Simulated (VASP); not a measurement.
BaSi2:

```
CELL_PARAMETERS angstrom
4.06203 0.00000 0.00000
-2.03101 3.51782 0.00000
0.00000 0.00000 5.40911
ATOMIC_POSITIONS crystal
Ba 0.00000 0.00000 0.00000
Si 0.66667 0.33333 0.56424
Si 0.33333 0.66667 0.43576
```

The cell is a database's computed one.

```yaml
Program: VASP 6.6.1
Task: relaxation of cell and atoms
Functional: PBE
Dispersion: D3(BJ)
Potentials_or_basis: VASP PAW PBE potentials, release 64 (Ba_sv, Si)
Cutoff: 600 eV
k_mesh: 12 × 12 × 7
Occupations: methfessel-paxton, width 0.1 eV
Spin: no spin polarisation
```

At the start: pressure -1.9 GPa; volume 25.76 Å³/atom.

Task: How do energy, volume and symmetry change on relaxing?

Result: Over 10 steps the energy falls by 7.9 meV/atom and the volume is 24.70 Å³/atom (-4.1 %); space group P-3m1 (No. 164, to 0.05 Å).

Step by step:
```tsv
step	energy change (eV)	largest force (eV/Å)	pressure (GPa)	volume (Å³)
1	0.0000	0.0590	-1.94	77.29
2	-0.0183	0.0997	0.48	73.86
3	-0.0189	0.0942	0.09	74.36
4	-0.0212	0.0817	0.07	74.29
5	-0.0228	0.0645	0.03	74.15
6	-0.0233	0.0358	-0.03	74.19
7	-0.0236	0.0050	-0.08	74.24
8	-0.0236	0.0033	-0.08	74.24
9	-0.0236	0.0011	0.07	74.04
10	-0.0236	0.0019	0.02	74.11
```

Final structure:
```yaml
crystal:
  lattice:
    - [4.03399, 0.00000, 0.00000]
    - [-2.01700, 3.49354, 0.00000]
    - [0.00000, 0.00000, 5.25899]
  atoms:
    - { symbol: Ba, position: [0.00000, 0.00000, 0.00000] }
    - { symbol: Si, position: [0.66667, 0.33333, 0.55911] }
    - { symbol: Si, position: [0.33333, 0.66667, 0.44089] }
```

Caveat: pairwise dispersion overbinds metals, which lowers pressure and volume.

Cost: the PBE+D3(BJ) cell relaxation behind this (3 atoms in its input) took 3 min (wall time) on one MPI rank of Intel Xeon 6975P-C (Granite Rapids). Launch command: `mpirun -np 1 vasp_std > vasp.out`. The host was shared, so the time is rough.
